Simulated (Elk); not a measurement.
The system is LiCl.

```
CELL_PARAMETERS angstrom
0.00000 2.56477 2.56477
2.56477 0.00000 2.56477
2.56477 2.56477 0.00000
ATOMIC_POSITIONS crystal
Cl 0.50000 0.50000 0.50000
Li 0.00000 0.00000 0.00000
```

Base run:

- Program: Elk 11.2.3 (patched build)
- Functional: LDA
- Potentials or basis: APW+lo
- rgkmax: 8
- k mesh: 9 × 9 × 9
- Occupations: fermi-dirac, width 0.05 eV
- Spin: no spin polarisation

Its results: band gap on the k mesh 6.00 eV, direct.

Question: The run is repeated on the same cell with these changes: functional from LDA to TB-mBJ. What comes out?

Answer: Band gap on the k mesh 8.53 eV, direct.

Caveats: this is a model potential without an energy functional, so only levels have meaning (some runs).

Wall time of the runs with 2 atoms in the input: LDA band structure, 6.7 s; TB-mBJ band structure, 19 s. They ran on 4 threads of AMD EPYC 7R43 (Zen 3). This isn't a like-for-like benchmark. The hosts were shared, so the times are rough.
